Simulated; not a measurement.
Wanted: the native input for a run.

| Quantity | Value |
| --- | --- |
| Task | projected density of states |
| Functional | r2SCAN |
| Potentials or basis | built-in PAW |
| Cutoff | 500 eV (not typed: the program's choice for these potentials) |
| k mesh | 9 × 9 × 9 |
| Occupations | fermi-dirac, width 0.05 eV |
| Spin | no spin polarisation |
| Hubbard terms | W d U = 8 eV |
| Hubbard projectors | ortho-atomic (the default) |
| Double counting | fll (the default) |

Crystal: BW.

```
W B
1.0
     1.58091   -4.24112    0.00000
     1.58091    4.24112    0.00000
     0.00000    0.00000    3.09513
W B
2 2
Direct
  0.14461 0.85539 0.25000
  0.85539 0.14461 0.75000
  0.43898 0.56102 0.25000
  0.56102 0.43898 0.75000
```

The cell comes from a database or a generator and needn't be the stable form of this composition.

One way to write it, as run:

input.yaml

```yaml
crystal:
  lattice:
    - [1.58090606, -4.24111568, 0.0]
    - [1.58090606, 4.24111568, 0.0]
    - [0.0, 0.0, 3.0951265]
  atoms:
    - { symbol: W, position: [0.14461477, 0.85538523, 0.25] }
    - { symbol: W, position: [0.85538523, 0.14461477, 0.75] }
    - { symbol: B, position: [0.43897816, 0.56102184, 0.25] }
    - { symbol: B, position: [0.56102184, 0.43897816, 0.75] }
hamiltonian:
  xc: r2scan
  pseudopotentials: { kind: paw }
  hubbard: { sites: [{ species: W, l: d, u_eff: 8.0 }] }
kpoints:
  mp_grid: { grid: [9, 9, 9] }
scf:
  occupations: { method: fermi_dirac, width: 0.05 }
  n_extra_bands: 10
output:
  forces: true
  stress: true
  eigenvalues: true
  dos: { projected: true, de: 0.05, nscf_kmesh: { grid: [14, 14, 14] } }
  write_density: true
  write_potential: true
  elf: true
  volumetric_format: npy
```

Potentials or basis: built-in PAW.

The run is started by

```bash
$ dft run input.yaml --threads 2 --pin off --max-ram 5632MiB --backend cpu --events-out ev --progress --plain --runs-dir out
```

Results of the run:

```json
{
 "Pressure": "5.2 GPa",
 "Largest force": "0.183 eV/Å",
 "Band gap on the k mesh": "none (metal or under the smearing width)",
 "Density of states at the Fermi level": "1.07 states/eV per cell"
}
```

Caveat: U without spin polarisation on a metal has little footing; the PAW data sets come from PBE, with cores solved anew for the run's functional, which leaves a small shift of forces and pressure; the U is typed as a test and isn't derived for this compound; the density of states is complete only up to the lowest level of the last band computed.

Wall time 31 s on 2 threads of Arm Neoverse V1, on a shared host, peak memory 0.94 GiB.
